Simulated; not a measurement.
# MoN2 (C2/m): further runs, part 2 of 2

### Step 3. Relaxation of cell and atoms, RPBE

The input, input.yaml:

```yaml
crystal:
  lattice:
    - [5.364707, -1.869004, 0.0]
    - [5.364707, 1.869004, 0.0]
    - [-1.585762, 0.0, 3.873205]
  atoms:
    - { symbol: Mo, position: [0.616846, 0.616846, 0.307843] }
    - { symbol: Mo, position: [0.383154, 0.383154, 0.692157] }
    - { symbol: "N", position: [0.584995, 0.584995, 0.844912] }
    - { symbol: "N", position: [0.415005, 0.415005, 0.155088] }
    - { symbol: "N", position: [0.833405, 0.833405, 0.55653] }
    - { symbol: "N", position: [0.166595, 0.166595, 0.44347] }
hamiltonian:
  xc: rpbe
  pseudopotentials: { kind: paw }
kpoints:
  mp_grid: { grid: [8, 8, 7] }
scf:
  occupations: { method: fermi_dirac, width: 0.05 }
output:
  forces: true
  stress: true
  eigenvalues: true
relax:
  f_tol: 0.01
  max_steps: 40
  cell: { stress_tol: 0.05 }
```

Potentials or basis: built-in PAW.

Launch:

```sh
> dft run input.yaml --threads 2 --pin off --max-ram 5632MiB --backend cpu --events-out ev --progress --plain --runs-dir out
```

Output:

```text
Warning: RAYON_NUM_THREADS=2 ignored (pool sized by the plan → 2); use --threads N
Engine: dft, x86_64-unknown-linux-gnu
Pseudopotentials: kind: paw
Pseudopotential: Mo, paw, valence charge 14, recommended cutoff 420 eV (normal), Mo.paw
Pseudopotential: N, paw, valence charge 5, recommended cutoff 420 eV (normal), N.paw
Functional definition: RPBE
  parameter kappa = 0.804
  parameter beta = 0.06672455060314922
  exchange = rpbe_x(kappa = kappa, mu = beta*pi^2/3)
  correlation = pbe_c(beta = beta)
Crystal: 6 atoms, lattice volume = 77.671 Å³
Basis set: ecut = 420 eV, 1515 PW (Γ), exchange–correlation on 80×80×60 points (8 copies of the dense FFT grid, shifted against one another)
Bands: 30, of which v1, the nominal top of the filled ones, is band 24 counted from 1 (23 counted from 0)
Symmetry: 4 space group operations
Space group: C2/m (ITA 12), of the structure as read, at distance tolerance 4.3e-5 Å
k-points: 129 of 448
Non-local potential: Mo, projectors of the file, l = 0: 3, l = 1: 2, l = 2: 2, l = 3: 1
Non-local potential: N, projectors of the file, l = 0: 2, l = 1: 2, l = 2: 1
PAW form: soft (Blöchl's): semilocal exchange-correlation on the pseudo side does not see the compensation charge
PAW frozen core: Mo, regenerated for the run's functional, and the local potential with it (the file was generated under x = pbe(κ = 0.804, μ = 0.2195149727645171), c = pbe(β = 0.06672455060314922))
PAW frozen core: N, regenerated for the run's functional, and the local potential with it (the file was generated under x = pbe(κ = 0.804, μ = 0.2195149727645171), c = pbe(β = 0.06672455060314922))
PAW one-centre angular grid: Mo, 590 points (default); XC on 64 Gauss nodes
PAW one-centre angular grid: N, 110 points (default); XC on 64 Gauss nodes
Initial density: superposition of atomic densities (neutral atoms: chi_scale 0, normalization atom), corrected by the library's trained network
Initial wavefunctions: pseudopotential atomic-orbital guess
Functional: x = rpbe, c = pbe(β = 0.06672455060314922)
SCF iter   1: F=—  HF=-11467.696679 eV  |F-HF|=—  |Δ(HF+E_count)|=         —  Δρ=1.56e-2  dr2=1.98e-1  ethr=1.77e-3  ⟨swp⟩=6.0  Hψ=15761  notcnv=0
preconditioner: auto → LDOS  [metal: Δε(μ)=0.043 eV  Ē_g=8.250 eV  σ=0.050 eV  W_gap=0.21  n_scr=18 (ndim 8)  ℏωp=23.8 eV  f_vac=0.065  D(μ)=1.19/eV (n_scr^D=6)  β→1.0]
[... 158 lines left out ...]
  E_nonlocal   = 459.674549
  E_hartree    = 1262.809040
  E_xc         = -603.741319
  E_vxc        = -756.838249  (∫ρ·V_xc dr)
  E_paw        = -6926.267561  (= ΣΔE_a)
  E_vpaw       = -355.760179  (= ΣTr[D̂ρ^β])
  E_aug_tail   = 0.000475  (compensation charges beyond the density's cutoff)
  E_ewald      = -3390.496049
  E_core_change = -0.255328  (= ΣΔE_core)
  E_smearing   = -0.008537  (= −TS)
  E_closure    = 0.000000  (closes the sum)
  Σ components = -11467.728620   (vs F -11467.728620, Δ=0.00e0)
--- Forces (eV/Å), atoms counted from 1 ---
  atom   1  Mo    -0.00074794     0.00000000    -0.00077351
  atom   2  Mo     0.00074794    -0.00000000     0.00077351
  atom   3  N     -0.00125975    -0.00000000     0.00071933
  atom   4  N      0.00125975     0.00000000    -0.00071933
  atom   5  N     -0.00003120    -0.00000000     0.00042205
  atom   6  N      0.00003120     0.00000000    -0.00042205
  max |Σ_I F_I| component: 0.00e0 eV/Å
--- Stress (GPa, compression-positive) ---
       -0.009101       0.000000       0.000011
        0.000000       0.005946       0.000000
        0.000011       0.000000      -0.002121
  P = ⅓ Tr σ = -0.0018 GPa (-0.018 kbar)
--- Band table (eV; the first three rows and the last of 129) ---
  k-point 0: bands = ["-52.1154", "-52.0567", "-26.6194", "-26.2283", "-26.1542", "-26.1156", "-26.0978", "-26.0160", "-5.2394", "-4.0381", "-3.7578", "-3.4109", "3.9082", "4.7810", "5.3232", "5.8570", "6.3306", "6.6364", "7.3806", "7.7102", "8.1720", "8.7610", "8.7697", "9.3354", "9.4450", "11.5886", "11.8832", "12.5589", "13.7186", "13.8260"]
  k-point 1: bands = ["-52.1130", "-52.0589", "-26.6043", "-26.2353", "-26.1543", "-26.1276", "-26.0853", "-26.0318", "-5.1374", "-3.9667", "-3.7387", "-3.4090", "3.9618", "4.6409", "5.0365", "5.6744", "6.5491", "6.6204", "7.2847", "7.3314", "8.0697", "8.6444", "8.8554", "9.3640", "9.6355", "11.3542", "11.8085", "12.5223", "13.6237", "14.0399"]
  k-point 2: bands = ["-52.1069", "-52.0649", "-26.5665", "-26.2497", "-26.1580", "-26.1416", "-26.0703", "-26.0686", "-4.8963", "-3.8124", "-3.6850", "-3.3988", "4.0078", "4.4030", "4.7040", "5.4832", "5.8286", "6.7451", "6.8207", "7.0935", "8.1247", "8.5931", "8.8678", "9.2796", "10.1892", "10.7848", "12.2778", "12.5849", "13.3733", "14.2798"]
  k-point 128: bands = ["-52.1124", "-52.0591", "-26.6266", "-26.2758", "-26.1213", "-26.1194", "-26.0902", "-26.0282", "-4.7227", "-3.7648", "-3.5235", "-3.4149", "3.9558", "4.4663", "4.7974", "4.8383", "5.5049", "6.0012", "6.7323", "6.8179", "8.2972", "8.9038", "8.9730", "9.1211", "10.2612", "10.7717", "12.4957", "12.7876", "13.6255", "14.1561"]
--- Relaxed structure (11 steps of the walk, 11 accepted, 2 SCFs on fresh bases) ---
  F+E_penalty+E_count = -11467.72862013 eV   max|allowed force component| = 1.260e-3 eV/Å   (the final SCF, on the basis selected at the relaxed cell)
  cell:  # Å, volume = 79.0511 Å³
    - [5.352912591211439, -1.886433421945349, 0.02893847468414626]
    - [5.352912591211439, 1.886433421945349, 0.02893847468414626]
    - [-1.5613827058263616, 0.0, 3.9057899041735737]
  atoms:
    - { symbol: Mo, position: [0.6189589054017737, 0.6189589054017737, 0.2977564088356531] }
    - { symbol: Mo, position: [0.38104109459822644, 0.38104109459822644, 0.7022435911643471] }
    - { symbol: N, position: [0.5814664820102752, 0.5814664820102752, 0.838327129925315] }
    - { symbol: N, position: [0.418533517989725, 0.418533517989725, 0.16167287007468512] }
    - { symbol: N, position: [0.8287337343003341, 0.8287337343003341, 0.5953967580234494] }
    - { symbol: N, position: [0.1712662656996658, 0.1712662656996658, 0.4046032419765508] }
```

It took 46 s on 2 threads of AMD EPYC 9R45 (Zen 5), shared host; peak memory 0.57 GiB.

What came out:

```yaml
Free_energy: -11467.7286 eV
Relaxed_volume: 13.18 Å³/atom
Relaxed_cell: a = 5.676 Å, b = 5.676 Å, c = 4.206 Å, α = 110.20°, β = 110.20°, γ = 38.83°
Space_group_after_relaxing_to_0.05_Å: C2/m (No. 12)
Energy_gained_by_relaxing: 8.8 meV/atom
Ionic_steps: 13
Pressure_after_relaxing: 0.0 GPa
Band_gap_on_the_k_mesh: none (metal or under the smearing width)
```

Step by step:
```tsv
step	energy change (eV)	largest force (eV/Å)	volume (Å³)
1	0.0000	0.3753	77.67
2	-0.0213	0.2464	78.57
3	-0.0394	0.1636	79.42
4	-0.0441	0.1209	79.55
5	-0.0456	0.1109	79.36
6	-0.0468	0.0405	79.35
7	-0.0476	0.0283	79.23
8	-0.0485	0.0060	79.02
9	-0.0485	0.0025	79.00
10	-0.0527	0.0027	79.00
11	-0.0525	0.0098	79.07
12	-0.0526	0.0015	79.05
13	-0.0528	0.0015	79.05
```

Final structure:
```
CELL_PARAMETERS angstrom
5.35291 -1.88643 0.02894
5.35291 1.88643 0.02894
-1.56138 0.00000 3.90579
ATOMIC_POSITIONS crystal
Mo 0.61896 0.61896 0.29776
Mo 0.38104 0.38104 0.70224
N 0.58147 0.58147 0.83833
N 0.41853 0.41853 0.16167
N 0.82873 0.82873 0.59540
N 0.17127 0.17127 0.40460
```

Caveat: the plane-wave basis is chosen anew once the cell has moved, so the energies of steps on either side of that aren't comparable; the pressure holds a Pulay correction of +0.4 GPa for the finite cutoff; the PAW data sets come from PBE, with cores solved anew for the run's functional, which leaves a small shift of forces and pressure.
